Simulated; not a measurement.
Crystal: TiNi.

```xyz
4
Lattice="2.7999 0.0000 0.0000 -0.0013 4.1711 0.0000 -0.4519 -0.0091 4.6491" Properties=species:S:1:pos:R:3 pbc="T T T"
Ni   -0.0221    1.0389    0.8278
Ni    2.3688    3.1231    3.8213
Ti    1.4496    3.1238    1.3404
Ti    0.8971    1.0382    3.3086
```

The cell is a database's computed one.

| Item | Value |
| --- | --- |
| Program | unnamed code |
| Task | relaxation of cell and atoms |
| Functional | LDA |
| Potentials or basis | built-in PAW |
| Cutoff | 420 eV (not typed: the program's choice for these potentials) |
| k mesh | 10 × 7 × 6 |
| Occupations | fermi-dirac, width 0.05 eV |
| Spin | collinear spin, ferromagnetic start |
| Starting moments | [1.0, 1.0, 1.0, 1.0] μB |

At the start: volume 13.57 Å³/atom.

Where does the relaxation end?

It ends after 17 steps and the volume is 12.84 Å³/atom (-5.4 %); space group P2_1/m (No. 11, to 0.05 Å); moment 0.00 μB per cell.

Step by step:
| step | energy change (eV) | largest force (eV/Å) | volume (Å³) |
| --- | --- | --- | --- |
| 1 | 0.0000 | 0.3329 | 54.29 |
| 2 | -0.1505 | 0.1755 | 50.35 |
| 3 | -0.1559 | 0.0567 | 50.50 |
| 4 | -0.1576 | 0.0317 | 50.48 |
| 5 | -0.1592 | 0.0171 | 50.57 |
| 6 | -0.1600 | 0.0218 | 50.64 |
| 7 | -0.1614 | 0.1283 | 50.89 |
| 8 | -0.1719 | 0.0606 | 51.27 |
| 9 | -0.1728 | 0.0153 | 51.35 |
| 10 | -0.1731 | 0.0144 | 51.32 |
| 11 | -0.1732 | 0.0022 | 51.29 |
| 12 | -0.1732 | 0.0011 | 51.31 |
| 13 | -0.1750 | 0.0019 | 51.31 |
| 14 | -0.1758 | 0.0066 | 51.39 |
| 15 | -0.1760 | 0.0014 | 51.38 |
| 16 | -0.1760 | 0.0026 | 51.38 |
| 17 | -0.1762 | 0.0026 | 51.38 |

Final structure:
```
CELL_PARAMETERS angstrom
2.82621 0.00057 -0.26036
-0.00047 3.93438 0.00365
-0.88842 -0.00471 4.70248
ATOMIC_POSITIONS crystal
Ni 0.08001 0.25001 0.17015
Ni 0.91999 0.74999 0.82985
Ti 0.63718 0.75003 0.28645
Ti 0.36282 0.24997 0.71355
```

Caveat: the plane-wave basis is chosen anew once the cell has moved, so the energies of steps on either side of that aren't comparable; the PAW data sets come from PBE, with cores solved anew for the run's functional, which leaves a small shift of forces and pressure; the starting moments weren't kept.

The LDA cell relaxation behind this (4 atoms in its input) needed 9 min of wall time on 2 threads of Arm Neoverse V2, with a peak memory of 0.84 GiB. Launch command: `dft run input.yaml --threads 2 --pin off --max-ram 5632MiB --backend cpu --events-out ev --progress --plain --runs-dir out`. The host was shared, and the program was a development build.
